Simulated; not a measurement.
## Which way does TlBr + KCl ⇌ TlCl + KBr run?

Plane-wave DFT with scalar-relativistic PAW potentials, cutoff 420 eV, Γ-centred meshes chosen by cell and gap, Gaussian smearing with energies taken to zero width. Every cell was relaxed (cell and atoms) in a run of its own, within the symmetry of its start. Functional: PBE.

Total energies hold large constants for each element; a whole number of eV per atom of each element is taken off below, which cancels in a balanced reaction.

| compound | lowest structure computed | structures tried | V (Å³/atom) | gap on mesh (eV) | E (eV per formula unit, common shift removed) |
| --- | --- | --- | --- | --- | --- |
| TlBr | Fm-3m | 4 | 38.82 | 2.30 | -2.0968 |
| KCl | Fm-3m | 5 | 32.43 | 5.05 | -4.2261 |
| TlCl | Fm-3m | 4 | 34.79 | 2.55 | -2.7035 |
| KBr | Fm-3m | 2 | 37.59 | 4.32 | -3.5040 |

Work out the reaction energy at 0 K.

ΔE = E(TlCl) + E(KBr) − E(TlBr) − E(KCl) = 0.115 eV, or 11 kJ per mole of reaction (29 meV/atom). The left side is lower: Tl takes Br and K takes Cl. Pauling's electronegativities (K 0.82, Tl 1.62; Br 2.96, Cl 3.16) would pair K with Cl, the most ionic bond; the result follows that. All four are computed as solids; where they are solids at ordinary conditions entropy changes little. A lower structure that wasn't tried would shift the value, and mixed crystals may lie lower than either side. This functional puts TlBr lowest in Fm-3m, which isn't its usual phase at room temperature. This functional puts TlCl lowest in Fm-3m, which isn't its usual phase at room temperature.

Spin-orbit coupling is left out, which matters for the bands of heavy elements. For Tl, Pb and Bi spin-orbit coupling shifts energies too.

Cost: 4 timed runs behind this (PBE cell relaxation; inputs of 2 atoms) needed 1.5 to 10 s of wall time each, on 1 to 8 threads of Arm Neoverse V1 or Intel Xeon at 2.7 GHz (where recorded). Launch command of the longest: `dft run input.yaml --threads 1 --pin off --max-ram 1331MiB --backend cpu --events-out ev --progress --plain --runs-dir out`. Some hosts were shared with other jobs. The program was a development build.
